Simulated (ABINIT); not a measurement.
Crystal: NbRu.

```
Ru Nb
1.0
     3.00000    0.00000    0.00000
     0.00000    3.00000    0.00000
     0.00000    0.00000    3.38000
Ru Nb
1 1
Direct
  0.50000 0.50000 0.50000
  0.00000 0.00000 0.00000
```

Base run:

| Property | Result |
| --- | --- |
| Program | ABINIT 10.8.3 (patched build) |
| Functional | PBEsol |
| Potentials or basis | PseudoDojo NC SR PBEsol v0.4 stringent |
| Cutoff | 1143 eV |
| k mesh | 9 × 9 × 8 |
| Occupations | fermi-dirac, width 0.05 eV |
| Spin | no spin polarisation |

Its results: band gap on the k mesh none (metal or under the smearing width); pressure 4.9 GPa.

Question: The run is repeated on the same cell with these changes: potentials or basis from PseudoDojo NC SR PBEsol v0.4 stringent to JTH PAW PBE v2.0; cutoff from 1143 eV to 435 eV. What comes out?

Answer: Band gap on the k mesh none (metal or under the smearing width); pressure 4.4 GPa.

Caveats: the PAW data sets were made with another functional, which shifts forces and pressure a little (some runs).

Of two timed runs behind this (PBEsol single point; inputs of 2 atoms), the shorter needed 44 s of wall time and the longer 2.3 min, on one thread of Intel Xeon Platinum 8375C (Ice Lake). Launch command: `abinit run.abi > log 2>&1`. The hosts were shared, so the times are rough.
